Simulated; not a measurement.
Input and command of a calculation (plane waves; scalar-relativistic PAW potentials unless the input names others):

```yaml
crystal:
  lattice:
    - [-3.5986701936, 3.5986701936, 4.4398602212]
    - [3.5986701936, -3.5986701936, 4.4398602212]
    - [3.5986701936, 3.5986701936, -4.4398602212]
  atoms:
    - { symbol: K, position: [0.75, 0.25, 0.5] }
    - { symbol: K, position: [0.25, 0.75, 0.5] }
    - { symbol: Os, position: [0.0, 0.0, 0.0] }
    - { symbol: Cl, position: [0.2373207092, 0.2373207092, 0.4746414184] }
    - { symbol: Cl, position: [0.2373207092, 0.7626792908, 0.0] }
    - { symbol: Cl, position: [0.7626792908, 0.7626792908, 0.5253585816] }
    - { symbol: Cl, position: [0.7626792908, 0.2373207092, 0.0] }
    - { symbol: O, position: [0.1966666582, 0.1966666582, 0.0] }
    - { symbol: O, position: [0.8033333418, 0.8033333418, 0.0] }
basis:
  ecutwfc: 420
kpoints:
  mp_grid: { grid: [6, 6, 6] }
hamiltonian:
  xc: pbe
  hubbard: { sites: [{ species: K, l: f, u_eff: 30.0 }] }
scf:
  occupations: { method: gaussian, width: 0.02 }
  max_iter: 100
output:
  forces: true
  eigenvalues: true
  stress: true
```

```bash
dft run input.yaml --threads 1 --pin off --max-ram 2560MiB --backend cpu --events-out ev --progress --plain --runs-dir out
```

Question: What will the program do with this input?

Answer: The program refuses it, because of a U on a shell that isn't there (hamiltonian.hubbard: not typed → {"sites": [{"species": "K", "l": "f", "u_eff": 30.0}]}). Without that key it is accepted.

Abridged log:
```
Error: inconsistent input (hamiltonian.hubbard.sites[].l, hamiltonian.hubbard.sites[].shell): the file of K doesn't list 4f, and it can't be added: PBE doesn't bind the shell 4f of the free atom, whose level lies at +0.87 eV. Type an atom or ion with it (hamiltonian.pseudopotentials.projection_atoms), take another file or name another shell
```